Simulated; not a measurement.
All numbers below come from DFT PBE, scalar-relativistic, plane waves, PAW, and for the lanthanide a 4f-in-core norm-conserving potential. All cells share a 660 eV cutoff and Γ-centred k meshes spaced at most about 0.3 Å⁻¹ (about 0.25 or finer for metals, 2π included). No spin polarisation.

Each guess is relaxed in cell and atoms at zero pressure, on a coarse mesh first where it starts far from rest and then on a converged one. The steps can't lower the symmetry of the start, but it can rise. Energies are static (0 K, no zero-point motion).

This guess for Nd2C3 isn't its lowest structure:

```
CELL_PARAMETERS angstrom
3.87676 0.00000 0.00000
0.00000 3.93290 0.00000
0.00000 0.00000 6.78014
ATOMIC_POSITIONS crystal
Nd 0.00000 0.50000 0.00345
Nd 0.50000 0.50000 0.49503
C 0.50000 0.00000 0.81420
C 0.50000 0.00000 0.15643
C 0.00000 0.00000 0.35889
```

**Question.** What does it relax into?

**Answer.** Pmm2 at 20.7 Å³/atom → Pmm2 at 15.8 Å³/atom. Conventional cell: a = 3.434 Å, b = 3.963 Å, c = 5.816 Å. Nd on its first site is surrounded by 10 C at 2.61–2.73 Å; Nd on its second site has 8 C at 2.74–2.86 Å; C on its first site is surrounded by 1 C at 1.33 Å and 6 Nd at 2.73–2.86 Å; C on its second site has 1 C at 1.33 Å, 2 C at 2.43 Å and 6 Nd at 2.68–2.79 Å; 1 more site not described.

```xyz
5
Lattice="3.4336 0.0000 0.0000 0.0000 3.9634 0.0000 0.0000 0.0000 5.8161" Properties=species:S:1:pos:R:3 pbc="T T T"
Nd    1.7168    0.0000    5.7570
Nd    1.7168    1.9817    2.9999
C     0.0000    1.9817    0.7091
C     0.0000    1.9817    5.1945
C     0.0000    0.0000    3.7882
```

**Question.** Compare it with the lowest Nd2C3 structure at this level.

**Answer.** It lies 0.51 eV/atom above the lowest of the 5 forms computed, a structure that the Crystallography Open Database (COD) lists. Space group I-43d (No. 220), cubic, a = 8.606 Å. Nd is surrounded by 6 C at 2.63–2.76 Å and 3 C at 2.93 Å; C is surrounded by 1 C at 1.33 Å, 4 Nd at 2.63–2.76 Å and 2 Nd at 2.93 Å. That form has 15.9 Å³/atom and no gap on its mesh, nor has the guess's end. Counting C atoms around Nd (those within 1.25 times the shortest such distance or 1.15 times the sum of covalent radii, 1.27 where that leaves under three; a slash parts the counts of unlike sites), the guess's end has Nd 8/10 and the lowest form has Nd 9. The guess's end and the lowest form both hold C–C pairs.

Some types were kept out of the candidates beforehand, so the set may lack a known form.

The lanthanide is trivalent by construction, without f bands, f moments or other valences.
